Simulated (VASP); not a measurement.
# FeSi2 (Linzhiite) (P4/mmm) in VASP: further runs

One crystal, FeSi2 (Linzhiite), is run at these levels: r2SCAN; tasks: single point.

Program: VASP 6.6.1. These are calculated values, not measurements. Logs are shortened: lines on timing, memory, paths and dates and some standing lists are left out, and cuts for length are marked.

## (1) The structure

It takes space group P4/mmm (No. 123, tetragonal). The conventional cell has a = 2.684 Å, b = 2.684 Å, c = 5.128 Å, α = 90.00°, β = 90.00°, γ = 90.00°. Fe (site symmetry 4/mmm) has 8 Si at 2.35 Å and 4 Fe at 2.68 Å as nearest neighbours. Around Si (site symmetry 4mm) lie 4 Fe at 2.35 Å and 5 Si at 2.36 to 2.68 Å.

## (2) Single point, r2SCAN, collinear spin, ferromagnetic start

File INCAR:

```
  PREC = Low
  ENCUT = 450
  EDIFF = 1E-6
  ISMEAR = 0
  SIGMA = 0.05
  LREAL = False
  LASPH = True
  NELM = 100
  ALGO = Normal
  ISIF = 2
  LWAVE = False
  LCHARG = False
  ISPIN = 2
  MAGMOM = 3 0 0
  LORBIT = 11
  LMAXMIX = 4
  METAGGA = R2SCAN
  LMIXTAU = True
  NBANDS = 19
  ADDGRID = False
```

File KPOINTS:

```
regular mesh
0
Gamma
  4 4 2
```

File POSCAR:

```
FeSi2
1.0
    2.6840000000      0.0000000000      0.0000000000
    0.0000000000      2.6840000000      0.0000000000
    0.0000000000      0.0000000000      5.1280000000
Fe Si
1 2
Direct
    0.0068590000      0.0204640000     -0.0048590000
    0.4922930000      0.4837960000      0.7126410000
    0.5107380000      0.4855670000      0.2782310000
```

Potentials or basis: VASP PAW PBE potentials, release 64 (Fe, Si).

Run with:

```
$ cat potpaw_PBE.64/Fe/POTCAR potpaw_PBE.64/Si/POTCAR > POTCAR
$ mpirun -np 1 vasp_std > vasp.out
```

OUTCAR:

```text
PREC = Low
   ENCUT = 450
   EDIFF = 1E-6
   ISMEAR = 0
   LREAL = False
   LASPH = True
   NELM = 100
   ISIF = 2
   ISPIN = 2
   LORBIT = 11
   METAGGA = R2SCAN

 Found     20 irreducible k-points:

 Following reciprocal coordinates:
            Coordinates               Weight
  0.000000  0.000000  0.000000      1.000000
  0.250000  0.000000  0.000000      2.000000
  0.000000  0.250000  0.000000      2.000000
  0.500000  0.000000  0.000000      1.000000
  0.000000  0.500000  0.000000      1.000000
  0.250000  0.250000  0.000000      2.000000
   k-points           NKPTS =     20   k-points in BZ     NKDIM =     20   number of bands    NBANDS=     19
   number of dos      NEDOS =    301   number of ions     NIONS =      3
   total plane-waves  NPLWV =   5488
   dimension x,y,z NGX =    14 NGY =   14 NGZ =   28
   dimension x,y,z NGXF=    14 NGYF=   14 NGZF=   28
   ions per type =               1   2
   NGX,Y,Z   is equivalent  to a cutoff of   8.67,  8.67,  9.08 a.u.
   NGXF,Y,Z  is equivalent  to a cutoff of   8.67,  8.67,  9.08 a.u.
 SYSTEM =  unknown system
   PREC   = low       normal or accurate (medium, high low for compatibility)
   ISTART =      0    job   : 0-new  1-cont  2-samecut
   ICHARG =      2    charge: 1-file 2-atom 10-const
   ISPIN  =      2    spin polarized calculation?
   LNONCOLLINEAR =      F non collinear calculations
   LSORBIT =      F    spin-orbit coupling
   LASPH  =      T    aspherical Exc in radial PAW
   ENCUT  =  450.0 eV  33.07 Ry    5.75 a.u.   4.64  4.64  8.87*2*pi/ulx,y,z
   NELM   =    100;   NELMIN=  2; NELMDL= -5     # of ELM steps
   EDIFF  = 0.1E-05   stopping-criterion for ELM
[... 8 lines left out ...]
   TEBEG  =    0.0;   TEEND  =   0.0 temperature during run
   PSTRESS=    0.0 pullay stress
   NELECT =      16.0000    total number of electrons
   NUPDOWN=      -1.0000    fix difference up-down
   EMIN   =  10.00;   EMAX   =-10.00  energy-range for DOS
   EFERMI =   0.00;   METHOD = LEGACY
   ISMEAR =     0;   SIGMA  =   0.05  broadening in eV -4-tet -1-fermi 0-gaus
   EFERMI_NEDOS =   21; number of points for ismear=-14 and -15
   IALGO  =     38    algorithm
   IMIX   =      4    mixing-type and parameters
     AMIX     =   0.40;   BMIX     =  1.00
     AMIX_MAG =   1.60;   BMIX_MAG =  1.00
  volume/ion in A,a.u.               =      12.31        83.10
  Fermi-wavevector in a.u.,A,eV,Ry     =   1.238636  2.340683 20.874330  1.534220
  Thomas-Fermi vector in A             =   2.373153
   LORBIT       =     11    0 simple, 1 ext, 2 COOP (PROOUT), +10 PAW based schemes
   METAGGA = R2SCAN    functional components
   LHFCALC =     F    Hartree Fock is set to
   AEXX    =    0.0000 exact exchange contribution
   IVDW    =     0    specifies the selected vdW correction
   LEPSILON=     F    determine dielectric tensor
   LRPA    =     F    only Hartree local field effects (RPA)
 spin polarized calculation
 Gauss-broadening in eV      SIGMA  =   0.05
  energy-cutoff  :      450.00
  volume of cell :       36.94
 maximum number of plane-waves:       821
   NGX =  9   NGY =  9   NGZ = 17

 number of electron      16.0000089 magnetization       0.3748978

 Free energy of the ion-electron system (eV)
  ---------------------------------------------------
  ext. energy  EPLUGINS =         0.00000000
  ---------------------------------------------------
  free energy    TOTEN  =       -32.23210963 eV

  energy without entropy =      -32.23187221  energy(sigma->0) =      -32.23199092

 E-fermi :   9.9073     XC(G=0): -12.8219

 val. band max:        9.8434065989   @ k =   0.5000   0.5000   0.5000
 cond. band min:       9.9810964561   @ k =  -0.2500   0.5000   0.0000
 fundamental gap:      0.1376898572
 Fermi energy:         9.9073037431

 spin component 1

 k-point     1 :       0.0000    0.0000    0.0000
  band No.  band energies     occupation
      1      -4.7495      1.00000
      2       0.3717      1.00000
      3       1.5344      1.00000
      4       6.3500      1.00000
      5       7.9106      1.00000
      6       8.3754      1.00000
[... 11 lines left out ...]
     18      21.9340      0.00000
     19      25.2772      0.00000

 k-point     2 :       0.2500    0.0000    0.0000
  band No.  band energies     occupation
      1      -3.4447      1.00000
      2       1.2901      1.00000
      3       2.7707      1.00000
      4       5.6136      1.00000
      5       7.4012      1.00000
      6       7.5780      1.00000
[... 11 lines left out ...]
     18      23.7600      0.00000
     19      26.8087      0.00000

 k-point     3 :       0.0000    0.2500    0.0000
  band No.  band energies     occupation
      1      -3.4454      1.00000
      2       1.2938      1.00000
      3       2.7672      1.00000
      4       5.6141      1.00000
      5       7.4294      1.00000
      6       7.5679      1.00000
[... 11 lines left out ...]
     18      23.7280      0.00000
     19      26.8563      0.00000

 k-point     4 :       0.5000    0.0000    0.0000
  band No.  band energies     occupation
      1      -0.5538      1.00000
      2       1.5705      1.00000
      3       2.8048      1.00000
      4       5.1329      1.00000
      5       5.9411      1.00000
      6       6.6709      1.00000
[... 11 lines left out ...]
     18      25.5562      0.00000
     19      26.2163      0.00000

 k-point     5 :       0.0000    0.5000    0.0000
  band No.  band energies     occupation
      1      -0.5572      1.00000
      2       1.5734      1.00000
      3       2.8188      1.00000
      4       5.1220      1.00000
      5       5.9485      1.00000
      6       6.6688      1.00000
[... 11 lines left out ...]
     18      25.7602      0.00000
     19      26.0294      0.00000

 k-point     6 :       0.2500    0.2500    0.0000
  band No.  band energies     occupation
      1      -2.1901      1.00000
      2       2.2104      1.00000
      3       3.7324      1.00000
      4       6.2034      1.00000
      5       6.6925      1.00000
      6       6.8773      1.00000
[... 11 lines left out ...]
     18      23.8162      0.00000
     19      27.3322      0.00000

 [... further k-points ...]

 spin component 2

 k-point     1 :       0.0000    0.0000    0.0000
  band No.  band energies     occupation
      1      -4.7116      1.00000
      2       0.3325      1.00000
      3       1.6188      1.00000
      4       7.0231      1.00000
      5       8.4115      1.00000
      6       8.6594      1.00000
[... 11 lines left out ...]
     18      21.9642      0.00000
     19      25.3022      0.00000

 k-point     2 :       0.2500    0.0000    0.0000
  band No.  band energies     occupation
      1      -3.4030      1.00000
      2       1.2654      1.00000
      3       2.8474      1.00000
      4       5.8981      1.00000
      5       7.5625      1.00000
      6       8.0861      1.00000
[... 11 lines left out ...]
     18      23.7802      0.00000
     19      26.8341      0.00000

 k-point     3 :       0.0000    0.2500    0.0000
  band No.  band energies     occupation
      1      -3.4039      1.00000
      2       1.2691      1.00000
      3       2.8455      1.00000
      4       5.8877      1.00000
      5       7.5905      1.00000
      6       8.1177      1.00000
[... 11 lines left out ...]
     18      23.7499      0.00000
     19      26.8780      0.00000

 k-point     4 :       0.5000    0.0000    0.0000
  band No.  band energies     occupation
      1      -0.4999      1.00000
      2       1.6270      1.00000
      3       2.8453      1.00000
      4       5.1538      1.00000
      5       5.8944      1.00000
      6       7.1560      1.00000
[... 11 lines left out ...]
     18      25.5537      0.00000
     19      26.2388      0.00000

 k-point     5 :       0.0000    0.5000    0.0000
  band No.  band energies     occupation
      1      -0.5045      1.00000
      2       1.6280      1.00000
      3       2.8588      1.00000
      4       5.1513      1.00000
      5       5.9038      1.00000
      6       7.1791      1.00000
[... 11 lines left out ...]
     18      25.7710      0.00000
     19      26.0456      0.00000

 k-point     6 :       0.2500    0.2500    0.0000
  band No.  band energies     occupation
      1      -2.1486      1.00000
      2       2.2007      1.00000
      3       3.8031      1.00000
      4       6.5118      1.00000
      5       6.8648      1.00000
      6       6.9657      1.00000
[... 11 lines left out ...]
     18      23.7828      0.00000
     19      27.4021      0.00000

 [... further k-points ...]

------------------------ aborting loop because EDIFF is reached ----------------------------------------

  FORCE on cell =-STRESS in cart. coord.  units (eV):
  Direction    XX          YY          ZZ          XY          YZ          ZX
  --------------------------------------------------------------------------------------
  -------------------------------------------------------------------------------------
  Total       -0.1380562     -0.1743338     -0.2484783      0.0500321     -0.0338236     -0.2533868
  in kB       -5.9876097     -7.5610000    -10.7767053      2.1699314     -1.4669553    -10.9895915
  external PRESSURE =      -8.1084383 kB  Pullay stress =       0.0000000 kB

 VOLUME and BASIS-vectors are now :
 -----------------------------------------------------------------------------
  energy-cutoff  :      450.00
  volume of cell :       36.94
      direct lattice vectors                 reciprocal lattice vectors
     2.684000000  0.000000000  0.000000000     0.372578241  0.000000000  0.000000000
     0.000000000  2.684000000  0.000000000     0.000000000  0.372578241  0.000000000
     0.000000000  0.000000000  5.128000000     0.000000000  0.000000000  0.195007800

 POSITION                                       TOTAL-FORCE (eV/Angst)
 -----------------------------------------------------------------------------------
      0.01841      0.05493      5.10308        -0.104622     -0.715120      0.004447
      1.32131      1.29851      3.65442         0.139794      0.374044      1.671933
      1.37082      1.30326      1.42677        -0.035172      0.341077     -1.676380
 -----------------------------------------------------------------------------------
    total drift:                                0.031433     -0.028615      0.151070

  FREE ENERGIE OF THE ION-ELECTRON SYSTEM (eV)
  ---------------------------------------------------
  free  energy   TOTEN  =       -32.2321096310 eV

  energy  without entropy=      -32.2318722120  energy(sigma->0) =      -32.23199092

 total charge

# of ion       s       p       d       tot
------------------------------------------
    1        0.450   0.686   6.629   7.765
    2        0.722   0.933   0.000   1.655
    3        0.721   0.931   0.000   1.652
--------------------------------------------------
tot          1.893   2.550   6.629  11.072

 magnetization (x)

# of ion       s       p       d       tot
------------------------------------------
    1       -0.002  -0.010   0.355   0.342
    2       -0.004   0.003   0.000  -0.000
    3       -0.003   0.004   0.000   0.000
--------------------------------------------------
tot         -0.009  -0.003   0.355   0.342
```

Wall time 22 s (1 thread of Intel Xeon 6975P-C (Granite Rapids), shared host); peak memory 0.12 GiB.

The run converged, but some of its settings lie outside the range that counts as converged, so its numbers aren't taken as properties of the crystal.

What came out:

| Item | Value |
| --- | --- |
| Free energy | -32.2321 eV |
| Pressure | -0.8 GPa |
| Largest force | 1.719 eV/Å |
| Band gap on the k mesh | none (metal or under the smearing width) |
| Net moment | 0.37 μB per cell |
| Site moments | Fe +0.34; Si -0.00, +0.00 μB |
| Valence electrons inside the program's atomic spheres | Fe 7.76; Si 1.66, 1.65 |

Caveat: the k mesh is coarse (spacing up to 0.61 Å⁻¹), so the values aren't converged; the PAW data sets were made with another functional, which shifts forces and pressure a little.

## (3) Single point, r2SCAN, collinear spin, ferromagnetic start

Edit INCAR of step 2 so:

```diff
@@ -1,2 +1,2 @@
-  PREC = Low
+  PREC = Normal
   ENCUT = 450
```

KPOINTS is that of step 2.

File POSCAR:

```
FeSi2
1.0
    2.6840000000      0.0000000000      0.0000000000
    0.0000000000      2.6840000000      0.0000000000
    0.0000000000      0.0000000000      5.1280000000
Fe Si
1 2
Direct
    0.0000000000      0.0000000000      0.0000000000
    0.5000000000      0.5000000000      0.7300000000
    0.5000000000      0.5000000000      0.2700000000
```

Potentials or basis: VASP PAW PBE potentials, release 64 (Fe, Si).

Run with:

```
$ cat potpaw_PBE.64/Fe/POTCAR potpaw_PBE.64/Si/POTCAR > POTCAR
$ mpirun -np 1 vasp_std > vasp.out
```

OUTCAR:

```text
PREC = Normal
   ENCUT = 450
   EDIFF = 1E-6
   ISMEAR = 0
   LREAL = False
   LASPH = True
   NELM = 100
   ISIF = 2
   ISPIN = 2
   LORBIT = 11
   METAGGA = R2SCAN

 Found     12 irreducible k-points:

 Following reciprocal coordinates:
            Coordinates               Weight
  0.000000  0.000000  0.000000      1.000000
  0.250000  0.000000  0.000000      4.000000
  0.500000  0.000000  0.000000      2.000000
  0.250000  0.250000  0.000000      4.000000
  0.500000  0.250000  0.000000      4.000000
  0.500000  0.500000  0.000000      1.000000
   k-points           NKPTS =     12   k-points in BZ     NKDIM =     12   number of bands    NBANDS=     19
   number of dos      NEDOS =    301   number of ions     NIONS =      3
   total plane-waves  NPLWV =   5488
[... 358 lines left out ...]
     2.684000000  0.000000000  0.000000000     0.372578241  0.000000000  0.000000000
     0.000000000  2.684000000  0.000000000     0.000000000  0.372578241  0.000000000
     0.000000000  0.000000000  5.128000000     0.000000000  0.000000000  0.195007800

 POSITION                                       TOTAL-FORCE (eV/Angst)
 -----------------------------------------------------------------------------------
      0.00000      0.00000      0.00000         0.000000      0.000000      0.000000
      1.34200      1.34200      3.74344         0.000000     -0.000000     -0.026100
      1.34200      1.34200      1.38456        -0.000000      0.000000      0.026100
 -----------------------------------------------------------------------------------
    total drift:                               -0.000000     -0.000000      0.000000

  FREE ENERGIE OF THE ION-ELECTRON SYSTEM (eV)
  ---------------------------------------------------
  free  energy   TOTEN  =       -32.3843006117 eV

  energy  without entropy=      -32.3835146012  energy(sigma->0) =      -32.38390761

 total charge

# of ion       s       p       d       tot
------------------------------------------
    1        0.467   0.740   6.681   7.889
    2        0.718   0.918   0.000   1.636
    3        0.718   0.918   0.000   1.636
--------------------------------------------------
tot          1.903   2.576   6.681  11.160

 magnetization (x)

# of ion       s       p       d       tot
------------------------------------------
    1       -0.002   0.002   0.427   0.428
    2       -0.004  -0.010   0.000  -0.014
    3       -0.004  -0.010   0.000  -0.014
--------------------------------------------------
tot         -0.010  -0.017   0.427   0.400
```

OSZICAR:

```text
N       E                     dE             d eps       ncg     rms          rms(c)
DAV:   1     0.427219242532E+02    0.42722E+02   -0.62205E+03   944   0.753E+02
DAV:   2    -0.311082130704E+02   -0.73830E+02   -0.64458E+02   952   0.169E+02
DAV:   3    -0.348162683522E+02   -0.37081E+01   -0.35700E+01  1128   0.428E+01
DAV:   4    -0.348713374522E+02   -0.55069E-01   -0.54933E-01  1067   0.467E+00
DAV:   5    -0.348723189930E+02   -0.98154E-03   -0.98140E-03  1113   0.720E-01    0.194E+01
DAV:   6    -0.376080921840E+02   -0.27358E+01   -0.18508E+01  1072   0.797E+01    0.227E+01
DAV:   7    -0.321978071394E+02    0.54103E+01   -0.96338E+00  1171   0.629E+01    0.539E+00
DAV:   8    -0.323393138908E+02   -0.14151E+00   -0.51887E-01  1116   0.509E+00    0.338E+00
DAV:   9    -0.323714710109E+02   -0.32157E-01   -0.13860E-01  1068   0.611E+00    0.178E+00
DAV:  10    -0.323798153564E+02   -0.83443E-02   -0.16069E-02  1063   0.125E+00    0.857E-01
DAV:  11    -0.323839256836E+02   -0.41103E-02   -0.34047E-03  1179   0.542E-01    0.365E-01
DAV:  12    -0.323841746452E+02   -0.24896E-03   -0.72777E-04  1249   0.316E-01    0.117E-01
DAV:  13    -0.323842641156E+02   -0.89470E-04   -0.14403E-04  1198   0.137E-01    0.460E-02
DAV:  14    -0.323842924543E+02   -0.28339E-04   -0.40721E-05  1219   0.597E-02    0.203E-02
DAV:  15    -0.323842994368E+02   -0.69825E-05   -0.67364E-06  1027   0.221E-02    0.106E-02
DAV:  16    -0.323843005347E+02   -0.10979E-05   -0.13142E-06   868   0.166E-02    0.309E-03
DAV:  17    -0.323843006117E+02   -0.77008E-07   -0.29261E-07   549   0.535E-03
   1 F= -.32384301E+02 E0= -.32383908E+02  d E =-.786011E-03  mag=     0.3750
```

stdout:

```text
POSCAR found type information on POSCAR FeSi
 POSCAR found :  2 types and       3 ions
 scaLAPACK will be used
 -----------------------------------------------------------------------------
|                                                                             |
|                                                                             |
|     You enforced a specific xc type in the INCAR file but a different       |
|     I HOPE YOU KNOW WHAT YOU ARE DOING!                                     |
|                                                                             |
 -----------------------------------------------------------------------------

 LDA part: xc-table for (None), standard interpolation
 POSCAR, INCAR and KPOINTS ok, starting setup
 FFT: planning ... GRIDC
 FFT: planning ... GRID_SOFT
 FFT: planning ... GRID
 WAVECAR not read
 entering main loop
```

Run time: 16 s. Hardware: 1 thread of Intel Xeon 6975P-C (Granite Rapids), shared host; peak memory 0.13 GiB.

The run converged, but some of its settings lie outside the range that counts as converged, so its numbers aren't taken as properties of the crystal.

Results:

```yaml
Free_energy: -32.3843 eV
Pressure: 0.3 GPa
Largest_force: 0.026 eV/Å
Band_gap_on_the_k_mesh: none (metal or under the smearing width)
Net_moment: 0.38 μB per cell
Site_moments: Fe +0.43; Si -0.01 μB
Valence_electrons_inside_the_program's_atomic_spheres: Fe 7.89; Si 1.64
```

Caveat: the k mesh is coarse (spacing up to 0.61 Å⁻¹), so the values aren't converged; the PAW data sets were made with another functional, which shifts forces and pressure a little.

## (4) The reference run

An earlier run on the cell as given: functional PBEsol; potentials or basis VASP PAW PBE potentials, release 64 (Fe, Si); cutoff 520 eV; k mesh 10 × 10 × 5; occupations fermi-dirac, width 0.05 eV; collinear spin, ferromagnetic start; starting moments [3.0, 0.0, 0.0] μB.

* Pressure: -1.2 GPa
* Largest force: 0.272 eV/Å
* Band gap on the k mesh: none (metal or under the smearing width)
* Net moment: 0.00 μB per cell
* Valence electrons inside the program's atomic spheres: Fe 7.88; Si 1.63
